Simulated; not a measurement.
# GdTiSi

**What was measured.** A cell as deposited of tetragonal GdTiSi (space group P4/nmm), temperature not stated, from the Crystallography Open Database (1999), has a, c = 4.046, 7.640 Å and 20.84 Å³/atom.

Level of theory: DFT, r²SCAN, scalar-relativistic, collinear spin; plane waves to 500 eV with PAW datasets, 8×8×4 k-mesh, Gaussian smearing of 0.05 eV. The datasets are the program's generated set soft_2.

```yaml
crystal:
  lattice:
    - [4.02332, 0.00000, 0.00000]
    - [0.00000, 4.02332, 0.00000]
    - [0.00000, 0.00000, 7.78348]
  atoms:
    - { symbol: Gd, position: [0.50000, 0.00000, 0.64745] }
    - { symbol: Gd, position: [0.00000, 0.50000, 0.35255] }
    - { symbol: Ti, position: [0.00000, 0.00000, 0.00000] }
    - { symbol: Ti, position: [0.50000, 0.50000, 0.00000] }
    - { symbol: Si, position: [0.50000, 0.00000, 0.23040] }
    - { symbol: Si, position: [0.00000, 0.50000, 0.76960] }
```

The chain of runs began from a cell as deposited in COD, expanded in volume.

Magnetic state: ferromagnetic, site spin moments Gd 7.25; Ti -0.79 μB.

The cell above was scaled in volume, and shape and atoms were relaxed at each volume within its symmetry. Energies are counted from the cell above.

The cell is relaxed to zero pressure at this level.

```json
{"V (Å³/atom)": "20.159", "ΔE (meV/atom)": "10.28", "P from the stress (GPa)": "3.97"}
{"V (Å³/atom)": "20.579", "ΔE (meV/atom)": "2.58", "P from the stress (GPa)": "1.92"}
{"V (Å³/atom)": "20.999", "ΔE (meV/atom)": "0.00", "P from the stress (GPa)": "0.05"}
{"V (Å³/atom)": "21.419", "ΔE (meV/atom)": "2.11", "P from the stress (GPa)": "-1.63"}
{"V (Å³/atom)": "21.839", "ΔE (meV/atom)": "8.37", "P from the stress (GPa)": "-3.13"}
{"V (Å³/atom)": "22.469", "ΔE (meV/atom)": "24.59", "P from the stress (GPa)": "-5.09"}
```

Task: Do the energies and the pressures agree? Compare −ΔE/ΔV between neighbouring points (1 meV/Å³ = 0.1602 GPa) with the mean of their pressures.

Result: 
```tsv
interval (Å³/atom)	−ΔE/ΔV (GPa)	mean P (GPa)
20.16 to 20.58	2.9	2.9
20.58 to 21.00	1.0	1.0
21.00 to 21.42	-0.8	-0.8
21.42 to 21.84	-2.4	-2.4
21.84 to 22.47	-4.1	-4.1
```
They differ by 0.01 GPa at most.

Task: What do the two routes give for V0, B0 and B0′?

Result: A third-order Birch–Murnaghan fit of the energies: V0 = 21.01 Å³/atom, B0 = 88 GPa, B0′ = 4.5. A polynomial of P in ln V, with B = −dP/d ln V at P = 0: V0 = 21.01 Å³/atom, B0 = 88 GPa, B0′ = 4.2.

B0·V0 = 88.1 GPa × 21.01 Å³ = 11.56 eV/atom sets the scale: near the minimum ΔE ≈ ½ B0 V0 x², with x = V/V0 − 1, and a pressure of 0.9 GPa squeezes the volume by about 1 %. At the ends of the curve: x = −4.1 % predicts 9.5 meV/atom and the run gives 10.3; x = +6.9 % predicts 27.8 meV/atom and the run gives 24.6. The curve is steeper than the parabola on the compressed side and flatter on the expanded side: the bulk modulus rises with pressure.

**Comparison.** The computed cell (4.023, 7.783 Å, 21.00 Å³/atom) differs from the database's by +0.7 % in volume, about +0.2 % in length. The axes miss by −0.6 %, +1.9 %, so errors cancel in the volume. The static lattice lacks zero-point motion and thermal expansion, roughly 0.7 to 1.7 % in volume at 300 K (room temperature assumed) by Grüneisen's rule, γ·3k_BT/(B0·V0) with γ of 1 to 2.5, so this level's own overestimate is larger than the figure, nearer 1.4 to 2.4 %.

Without a U the 4f levels of Gd lie too near the Fermi level, so their share of the states there, and what hangs on it, is overstated. These numbers lack spin–orbit coupling. The run wasn't fully tested for a lower electronic state. Site moments are of spin, integrated over atomic spheres. The run is a metal.

Time and hardware: 6 of the runs behind this (inputs of 6 atoms) took 83 s to 2.5 min of wall time each (median 2.4 min), on 4 threads of Arm Neoverse V2. Launch command: `dft run input.yaml --threads 4 --pin off --max-ram 8192MiB --backend cpu --events-out ev --progress --plain --runs-dir out`. The hosts were shared with other jobs. The program was a development build.
